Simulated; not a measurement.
The system is SrAs2Ru2.

```
Ru Sr As
1.0
    -2.08740    2.08740    5.70048
     2.08740   -2.08740    5.70048
     2.08740    2.08740   -5.70048
Ru Sr As
2 1 2
Direct
  0.75000 0.25000 0.50000
  0.25000 0.75000 0.50000
  0.00000 0.00000 0.00000
  0.35678 0.35678 0.00000
  0.64322 0.64322 0.00000
```

The cell is a database's computed one.

Base run:

- Program: an electronic-structure code
- Functional: PBEsol
- Potentials or basis: built-in PAW
- Cutoff: 420 eV (not typed: the program's choice for these potentials)
- k mesh: 7 × 7 × 7
- Occupations: fermi-dirac, width 0.05 eV
- Spin: spin-orbit coupling, no magnetisation

Its results: band gap on the k mesh none (metal or under the smearing width); pressure -2.5 GPa; largest force 0.069 eV/Å.

Question: After a change of settings the same cell gave: band gap on the k mesh none (metal or under the smearing width); pressure -5.5 GPa; largest force 0.151 eV/Å. Which change was it?
A. k mesh from 7 × 7 × 7 to 9 × 9 × 9; spin from spin-orbit coupling, no magnetisation to no spin polarisation; potential files from those of the base run to others of the same set
B. functional from PBEsol to r2SCAN; cutoff from 420 eV (not typed: the program's choice for these potentials) to 500 eV (not typed: the program's choice for these potentials)
C. functional from PBEsol to LDA

Answer: C.

LDA binds more tightly than PBEsol, so the same cell stands under less pressure.

Caveats: the PAW data sets come from PBE, with cores solved anew for the run's functional, which leaves a small shift of forces and pressure.

Runs at the PBE level aren't shown here.

Wall times with 5 atoms in the input: PBEsol band structure, 10 s; LDA band structure with spin-orbit coupling, 1.8 min; PBEsol band structure with spin-orbit coupling, 2 min; r2SCAN band structure with spin-orbit coupling, 2.9 min. They ran on 2 threads of Intel Xeon 6975P-C (Granite Rapids). The times give a sense of scale, and aren't a controlled comparison. The hosts were shared, and the program was a development build.
